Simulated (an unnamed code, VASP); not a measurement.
Two plane-wave programs on Cr

The input INCAR:

```
SYSTEM = Cr
  PREC = Accurate
  ENCUT = 520
  EDIFF = 1E-6
  ISMEAR = 0
  SIGMA = 0.15
  LREAL = .FALSE.
  LASPH = .TRUE.
  NELM = 80
  ALGO = Normal
  ISIF = 2
  LWAVE = .FALSE.
  LCHARG = .FALSE.
  GGA = PE
  NBANDS = 12
```

KPOINTS

```
Automatic mesh
0
G
  26 26 26
  0 0 0
```

Contents of POSCAR:

```
Cr
1.0
   -1.4419500000      1.4419500000      1.4419500000
    1.4419500000     -1.4419500000      1.4419500000
    1.4419500000      1.4419500000     -1.4419500000
Cr
1
Direct
    0.0000000000      0.0000000000      0.0000000000
```

Input for the unnamed code:

```yaml
crystal:
  lattice:
    - [-1.44195, 1.44195, 1.44195]
    - [1.44195, -1.44195, 1.44195]
    - [1.44195, 1.44195, -1.44195]
  atoms:
    - { symbol: Cr, position: [0.0, 0.0, 0.0] }
basis:
  ecutwfc: 420
kpoints:
  mp_grid: { grid: [26, 26, 26] }
hamiltonian:
  xc: pbe
scf:
  occupations: { method: gaussian, width: 0.15 }
output:
  forces: true
  stress: true
  eigenvalues: true
```

Alike in both runs: task single point; functional PBE; k mesh 26 × 26 × 26; occupations gaussian, width 0.15 eV; no spin polarisation.

|  | VASP | unnamed code |
| --- | --- | --- |
| version | VASP 6.6.1 | unnamed code |
| potentials or method | VASP PAW PBE potentials, release 64 (Cr_pv) | scalar-relativistic, plane waves, PAW |
| plane-wave cutoff (eV) | 520 | 420 |
| valence electrons in the cell | 12 | 14 |

|  | VASP | unnamed code | unnamed code less VASP |
| --- | --- | --- | --- |
| gap on the k mesh at the Fermi level (eV) | none | none | - |
| pressure (GPa) | -9.3 | -8.9 | +0.44 |

A gap of «none» marks a metal or a gap that the smearing closes. The two sets of potentials don't hold the same shells in valence.

Caveats: the run has no spin polarisation. Spin polarisation is off, so any magnetic state and its effect on volume and gap are missing.

Time and hardware:

- unnamed code: 3.2 s of wall time on 1 thread of an Arm Neoverse V2, started by `dft run input.yaml --threads 1 --pin off --max-ram 2560MiB --backend cpu --events-out ev --progress --plain --runs-dir out`.

Each time is that of a single run on a shared host, so it is rough. A run may also have computed things that aren't shown. The unnamed code was a development build. These times show the scale of the cost.
